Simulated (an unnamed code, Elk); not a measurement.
Bands of LiPb

```
CELL_PARAMETERS angstrom
2.49350 1.43962 2.06267
-2.49350 1.43962 2.06267
0.00000 -2.87925 2.06267
ATOMIC_POSITIONS crystal
Li 0.50000 0.50000 0.50000
Pb 0.00000 0.00000 0.00000
```

Atom numbers follow the list: Li1, Pb2.

The cell is COD entry 1523130, as deposited and not checked against the literature; nothing was relaxed.

No spin–orbit coupling, which matters for the heavy atoms here.

Theory: Elk 11.2.3 with local patches, DFT, PBE, all-electron APW+lo, Dirac cores, scalar-relativistic bands.

Numerical set-up: a Γ-centred 9×9×9 k mesh, Fermi–Dirac smearing of 0.0544 eV, R·Kmax = 8 on the mean sphere radius, lmax = 10, no spin polarisation; the unnamed code's LAPW agrees with Elk's plain run of this crystal in finding no gap (where the two part, Elk's levels and gaps are left out).

Points in fractions of the reciprocal vectors of this cell: Γ (0, 0, 0), T (0.5, 0.5, 0.5), H2 (0.509, 0.491, 0.5), H0 (0.5, -0.491, 0.491), L (0.5, 0, 0), S0 (0.496, -0.496, 0), S2 (0.504, 0, 0.496), F (0.5, 0, 0.5). The path joins them by straight lines in the order Γ–T–H2–H0–L–Γ–S0–S2–F; legs that retrace an earlier one aren't tabulated. Energies are in eV from the Fermi level.

Problem. Metal or insulator at this level of theory?

Solution. No gap opens: metallic or semimetallic.

Problem. Tabulate bands 6 to 12, counted from the lowest band of the run, along the path.

Solution. 
| k (1/Å) | point | band 6 | band 7 | band 8 | band 9 | band 10 | band 11 | band 12 |
| --- | --- | --- | --- | --- | --- | --- | --- | --- |
| 0.00 | Γ | -16.67 | -10.55 | 2.18 | 2.18 | 2.27 | 5.33 | 6.38 |
| 0.22 |  | -16.68 | -10.40 | 1.70 | 1.70 | 1.80 | 6.06 | 7.17 |
| 0.44 |  | -16.70 | -9.95 | 0.82 | 0.82 | 0.94 | 7.47 | 8.92 |
| 0.65 |  | -16.73 | -9.22 | 0.05 | 0.05 | 0.13 | 7.49 | 7.49 |
| 0.87 |  | -16.69 | -8.26 | -0.51 | -0.44 | -0.44 | 5.55 | 5.55 |
| 1.09 |  | -16.61 | -7.16 | -0.89 | -0.66 | -0.66 | 3.98 | 3.98 |
| 1.31 |  | -16.56 | -6.21 | -0.89 | -0.66 | -0.66 | 2.89 | 2.89 |
| 1.52 | T | -16.54 | -5.82 | -0.71 | -0.61 | -0.61 | 2.37 | 2.47 |
| 1.54 | H2 | -16.54 | -5.82 | -0.72 | -0.61 | -0.61 | 2.38 | 2.48 |
| 1.76 |  | -16.54 | -6.19 | -1.26 | -1.19 | 0.25 | 2.39 | 3.37 |
| 1.98 |  | -16.54 | -6.79 | -2.08 | -2.01 | 2.24 | 2.29 | 5.19 |
| 2.20 |  | -16.55 | -7.21 | -2.65 | -2.58 | 2.21 | 4.71 | 7.34 |
| 2.42 |  | -16.55 | -7.36 | -2.84 | -2.78 | 2.18 | 6.36 | 8.36 |
| 2.63 |  | -16.55 | -7.21 | -2.65 | -2.58 | 2.21 | 4.71 | 7.34 |
| 2.85 |  | -16.54 | -6.79 | -2.08 | -2.01 | 2.24 | 2.29 | 5.19 |
| 3.07 |  | -16.54 | -6.19 | -1.26 | -1.19 | 0.25 | 2.39 | 3.37 |
| 3.29 | H0 | -16.54 | -5.82 | -0.72 | -0.61 | -0.61 | 2.38 | 2.48 |
| 3.49 |  | -16.55 | -6.21 | -1.23 | -0.63 | -0.42 | 2.57 | 3.16 |
| 3.70 |  | -16.58 | -6.99 | -2.12 | -0.35 | 0.23 | 3.01 | 4.21 |
| 3.91 |  | -16.62 | -7.82 | -2.93 | 0.39 | 1.24 | 3.74 | 5.15 |
| 4.11 |  | -16.65 | -8.48 | -3.53 | 1.55 | 2.52 | 4.75 | 5.98 |
| 4.32 |  | -16.67 | -8.90 | -3.90 | 3.09 | 3.85 | 6.04 | 6.77 |
| 4.53 | L | -16.66 | -9.04 | -4.03 | 4.51 | 4.56 | 5.85 | 7.20 |
| 4.75 |  | -16.66 | -9.37 | -3.29 | 3.90 | 3.96 | 5.80 | 7.62 |
| 4.97 |  | -16.67 | -9.96 | -1.53 | 3.01 | 3.07 | 5.70 | 6.93 |
| 5.19 |  | -16.67 | -10.40 | 0.69 | 2.39 | 2.46 | 5.58 | 6.52 |
| 5.41 | Γ | -16.67 | -10.55 | 2.18 | 2.18 | 2.27 | 5.33 | 6.38 |
| 5.62 |  | -16.67 | -10.42 | 1.48 | 1.49 | 2.40 | 5.77 | 6.98 |
| 5.83 |  | -16.68 | -10.01 | 0.17 | 0.30 | 2.96 | 6.07 | 8.74 |
| 6.04 |  | -16.70 | -9.37 | -1.05 | -0.79 | 3.83 | 5.69 | 7.57 |
| 6.25 |  | -16.65 | -8.56 | -2.01 | -1.70 | 4.03 | 4.93 | 7.77 |
| 6.45 |  | -16.57 | -7.76 | -2.62 | -2.43 | 2.69 | 5.95 | 8.24 |
| 6.66 | S0 | -16.55 | -7.36 | -2.84 | -2.78 | 2.18 | 6.36 | 8.36 |
| 6.87 |  | -16.56 | -7.50 | -2.84 | -2.31 | 2.44 | 5.18 | 7.59 |
| 7.08 |  | -16.59 | -7.70 | -2.89 | -1.06 | 2.98 | 3.10 | 6.06 |
| 7.28 |  | -16.61 | -7.79 | -2.91 | 0.36 | 1.21 | 3.71 | 5.12 |
| 7.49 |  | -16.59 | -7.70 | -2.89 | -1.06 | 2.98 | 3.10 | 6.06 |
| 7.69 |  | -16.56 | -7.50 | -2.84 | -2.31 | 2.44 | 5.18 | 7.59 |
| 7.90 | S2 | -16.55 | -7.36 | -2.84 | -2.78 | 2.18 | 6.36 | 8.36 |
| 7.91 | F | -16.55 | -7.36 | -2.84 | -2.78 | 2.18 | 6.37 | 8.37 |

Wall times with 2 atoms in the input: unnamed code, 17 s, on one thread (processor not recorded). Time covers all that its run computed. The unnamed code was a development build.
